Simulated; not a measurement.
LiO:

```
CELL_PARAMETERS angstrom
2.53812 0.00000 0.00000
0.00000 2.53812 0.00000
0.00000 0.00000 2.53812
ATOMIC_POSITIONS crystal
O 0.00000 0.00000 0.00000
Li 0.50000 0.50000 0.50000
```

The cell comes from a database or a generator and needn't be the stable form of this composition.

| Item | Value |
| --- | --- |
| Program | unnamed code |
| Task | relaxation of cell and atoms |
| Functional | PBEsol0 |
| Potentials or basis | built-in PAW |
| Cutoff | 420 eV (not typed: the program's choice for these potentials) |
| k mesh | 5 × 5 × 5 |
| Occupations | fermi-dirac, width 0.05 eV |
| Spin | no spin polarisation |

At the start: volume 8.18 Å³/atom.

Task: Where does the relaxation end?

Result: It ends after 8 steps and the volume is 6.98 Å³/atom (-14.6 %); space group Pm-3m (No. 221, to 0.05 Å).

Step by step:
| step | energy change (eV) | largest force (eV/Å) | volume (Å³) |
| --- | --- | --- | --- |
| 1 | 0.0000 | 0.0000 | 16.35 |
| 2 | -0.0766 | 0.0000 | 15.28 |
| 3 | -0.1155 | 0.0000 | 13.75 |
| 4 | -0.1163 | 0.0000 | 14.08 |
| 5 | -0.1165 | 0.0000 | 14.04 |
| 6 | -0.1132 | 0.0000 | 14.04 |
| 7 | -0.1137 | 0.0000 | 13.96 |
| 8 | -0.1131 | 0.0000 | 13.96 |

Final structure:
```
O Li
1.0
     2.40783    0.00000    0.00000
     0.00000    2.40783    0.00000
     0.00000    0.00000    2.40783
O Li
1 1
Direct
  0.00000 0.00000 0.00000
  0.50000 0.50000 0.50000
```

Caveat: the k mesh is coarse (spacing up to 0.50 Å⁻¹), so the values aren't converged, least of all with exact exchange; the plane-wave basis is chosen anew once the cell has moved, so the energies of steps on either side of that aren't comparable; the pressure holds a Pulay correction of +0.7 GPa for the finite cutoff; an odd number of electrons without spin polarisation forces a metal; a magnetic or distorted state may lie lower; the PAW data sets come from PBE, with cores solved anew for the run's functional, which leaves a small shift of forces and pressure.

Run time: a run of the PBEsol0 cell relaxation behind this (2 atoms in its input) took 17 s (wall time) on 2 threads of Arm Neoverse V2, with a peak memory of 0.44 GiB. The command was `dft run input.yaml --threads 2 --pin off --max-ram 5632MiB --backend cpu --events-out ev --progress --plain --runs-dir out`. The host was shared with other jobs. The program was a development build.
